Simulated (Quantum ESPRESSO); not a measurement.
The system is SiC (Moissanite 3C).

```xyz
2
Lattice="0.0000 2.1790 2.1790 2.1790 0.0000 2.1790 2.1790 2.1790 0.0000" Properties=species:S:1:pos:R:3 pbc="T T T"
Si    0.0000    0.0000    0.0000
C     3.2685    3.2685    3.2685
```

- Program: Quantum ESPRESSO 7.5
- Task: phonons
- Functional: LDA
- Potentials or basis: GBRV 1.5 LDA
- Cutoff: 612 eV
- Density cutoff: 4898 eV
- k mesh: 6 × 6 × 6, shifted
- Occupations: fermi-dirac, width 0.05 eV
- Spin: no spin polarisation
- Target pressure: 5 GPa
- Form of the LDA correlation: PZ81
- Mixing beta: 0.5
- Most SCF iterations: 120
- SCF threshold: 4e-10 Ry

The cell and the atoms were relaxed first at 5 GPa, to 9.93 Å³/atom (a = 3.039 Å, b = 3.039 Å, c = 3.039 Å, α = 60.00°, β = 60.00°, γ = 60.00°), and the response was taken there.

The first run showed a gap, so the response started from a second, tighter run with fixed occupations.

Task: Where do the zone-centre optical modes lie?

Result: T2 at 818 cm⁻¹ (IR and Raman). Polar modes are given without the macroscopic field (transverse values).

Optical modes at Γ, degenerate ones joined, polar ones without the macroscopic field:
| cm⁻¹ | components | symmetry | active in | IR intensity, summed ((D/Å)²/amu) |
| --- | --- | --- | --- | --- |
| 818 | 3 | T2 | IR and Raman | 62.05 |

Zone-centre frequencies without and with the macroscopic field along z (cm⁻¹):
|  | optical modes in rising order |
| --- | --- |
| without | 818 818 818 |
| with the field | 818 818 996 |

Born effective charge tensors (e):
atom 1, Si
```
2.75 0.00 0.00
0.00 2.75 0.00
0.00 0.00 2.75
```
atom 2, C
```
-2.75  0.00  0.00
 0.00 -2.75  0.00
 0.00  0.00 -2.75
```

Electronic dielectric tensor:
```
6.87 0.00 0.00
0.00 6.87 0.00
0.00 0.00 6.87
```

Static dielectric tensor, electrons and zone-centre modes:
```
10.20  0.00  0.00
 0.00 10.20  0.00
 0.00  0.00 10.20
```

Caveat: the cell is more than 3 GPa from zero pressure, which shifts response properties.

Timing: the LDA phonon run behind this took 64 s of wall time on one thread of Intel Xeon Platinum 8375C (Ice Lake). The host was shared with other jobs, which can slow a run.
